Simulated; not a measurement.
A surface is cut from this relaxed crystal of GaAs:

```
CELL_PARAMETERS angstrom
3.98908 0.00000 0.00000
-1.99454 3.45464 0.00000
0.00000 0.00000 6.57634
ATOMIC_POSITIONS crystal
Ga 0.33333 0.66667 0.99999
Ga 0.66667 0.33333 0.49999
As 0.33333 0.66667 0.37401
As 0.66667 0.33333 0.87401
```

Miller indices refer to the conventional cell of P6_3mc (No. 186), a = 3.989 Å, b = 3.989 Å, c = 6.576 Å, α = 90.00°, β = 90.00°, γ = 120.00°. The bulk's gap is 0.43 eV.

These are results of DFT PBEsol, scalar-relativistic, plane waves, PAW, not measurements. Cutoff 420 eV, Gaussian smearing of 0.05 eV, no spin polarisation. A dipole correction acts along the normal.

This cut of an insulator is polar or leaves open shells, so the slab is metallic here; real surfaces compensate by reconstruction or adsorbates.

A relaxed slab with low-index faces, about a nanometre thick, has these properties:

```
Surface energy (mean of both faces)   : 1.27 J/m²
Gap of the slab on the mesh           : none (metal or semimetal)
Work function                         : 3.61 eV (top), 5.96 eV (bottom)
Dipole of the slab along +c, per cell : 0.18 e·Å
```

(1) Which low-index plane was cut, and which atoms end it?

Gaps are read on the k points sampled, so a band crossing between them can be missed.

## Answers

(1) The (001) plane, with Ga in the top plane and As in the bottom one as cut, before relaxation. The planes from bottom to top: As, Ga, As, Ga, As, Ga, As, Ga.

The reference crystal is the wurtzite form of GaAs, which isn't its usual structure.

Wall times, where recorded: PBEsol single point (2 runs, 4 to 8 atoms), 25 to 27 s each on one thread of Intel Xeon Platinum 8259CL (Skylake/Cascade Lake); PBEsol cell relaxation (4 atoms), 34 s on 4 threads of Arm Neoverse N1; PBEsol relaxation (8 atoms), 1.9 min on one thread of Intel Xeon Platinum 8259CL (Skylake/Cascade Lake). The times give a sense of scale, and aren't a controlled comparison. The hosts were shared with other jobs. The program was a development build.
